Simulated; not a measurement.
Here is a calculation.

The input input.yaml:

```yaml
crystal:
  lattice:
    - [3.1831225544, 0.0, 0.0]
    - [-1.5915612772, 2.7566649955, 0.0]
    - [0.0, 0.0, 35.1805582101]
  atoms:
    - { symbol: W, position: [0.3333333333, 0.6666666667, 0.59231661] }
    - { symbol: W, position: [0.3333333333, 0.6666666667, 0.2234] }
    - { symbol: W, position: [0.6666666667, 0.3333333333, 0.7766] }
    - { symbol: W, position: [0.6666666667, 0.3333333333, 0.40768339] }
    - { symbol: S, position: [0.3333333333, 0.6666666667, 0.82114964] }
    - { symbol: S, position: [0.3333333333, 0.6666666667, 0.45202369] }
    - { symbol: S, position: [0.6666666667, 0.3333333333, 0.63662107] }
    - { symbol: S, position: [0.6666666667, 0.3333333333, 0.26774184] }
    - { symbol: S, position: [0.3333333333, 0.6666666667, 0.73225816] }
    - { symbol: S, position: [0.3333333333, 0.6666666667, 0.36337893] }
    - { symbol: S, position: [0.6666666667, 0.3333333333, 0.54797631] }
    - { symbol: S, position: [0.6666666667, 0.3333333333, 0.17885036] }
hamiltonian:
  xc: rpbe
  pseudopotentials: { kind: paw }
  dispersion: d3bj
kpoints:
  mp_grid: { grid: [10, 10, 1] }
scf:
  occupations: { method: fermi_dirac, width: 0.05 }
output:
  forces: true
  stress: true
  eigenvalues: true
  write_density: true
  write_potential: true
  elf: true
  volumetric_format: npy
relax:
  f_tol: 0.01
  max_steps: 40
  cell: { stress_tol: 0.05 }
```

Potentials or basis: built-in PAW.

Run with:

```bash
$ dft run input.yaml --threads 4 --pin off --max-ram 11264MiB --backend cpu --events-out ev --progress --plain --runs-dir out
```

**Question.** What does it give for the relaxed volume?

**Answer.** 14.63 Å³/atom.

**Question.** Estimate the relaxed cell.

**Answer.** a = 3.004 Å, b = 3.004 Å, c = 22.469 Å, α = 90.00°, β = 90.00°, γ = 120.00°.

**Question.** Predict the band gap on the k mesh.

**Answer.** 0.34 eV, indirect (least direct gap 1.72 eV).

**Question.** Estimate the space group after relaxing (to 0.05 Å).

**Answer.** P6_3/mmc (No. 194).

Step by step:
```csv
step,energy change (eV),largest force (eV/Å),volume (Å³)
1,0.0000,0.5845,308.70
2,-1.2833,0.2128,278.22
3,-1.6209,0.3182,261.37
4,-1.9047,0.1704,247.40
5,-1.9389,0.0837,243.56
6,-1.9397,0.0022,243.30
7,-1.9398,0.0070,243.02
8,-1.9410,0.0489,239.80
9,-1.9429,0.0794,235.57
10,-1.9456,0.0752,231.77
11,-1.9491,0.0389,228.30
12,-1.9527,0.0213,224.72
13,-1.9567,0.0517,221.12
14,-1.9616,0.0432,217.60
15,-1.9671,0.0966,214.19
16,-1.9745,0.0419,210.83
17,-1.9790,0.1940,207.95
18,-1.9934,0.0822,205.77
19,-2.0063,0.1052,201.25
20,-2.0264,0.0486,199.03
21,-2.0483,0.0546,196.16
22,-2.0748,0.0784,193.31
23,-2.1071,0.1037,190.55
24,-2.1466,0.1331,187.84
25,-2.1941,0.1659,185.25
26,-2.2565,0.2141,182.55
27,-2.3338,0.2512,179.91
28,-2.4252,0.2489,177.62
29,-2.4942,0.2194,175.24
30,-2.5121,0.0119,175.57
31,-2.5125,0.0022,175.62
32,-2.5027,0.0025,175.62
```

Caveat: the volume moved by over 15 %; the plane-wave basis is chosen anew once the cell has moved, so the energies of steps on either side of that aren't comparable; spin-orbit coupling is left out, which moves the levels of the heavy elements; the PAW data sets come from PBE, with cores solved anew for the run's functional, which leaves a small shift of forces and pressure. RPBE gaps usually lie below the measured ones, often by a third to a half.

A run of the RPBE+D3(BJ) cell relaxation behind this (12 atoms in its input) took 2.3 min of wall time on 4 threads of Intel Xeon 6975P-C (Granite Rapids), with a peak memory of 0.96 GiB. The host was shared, so the time is rough. The program was a development build.
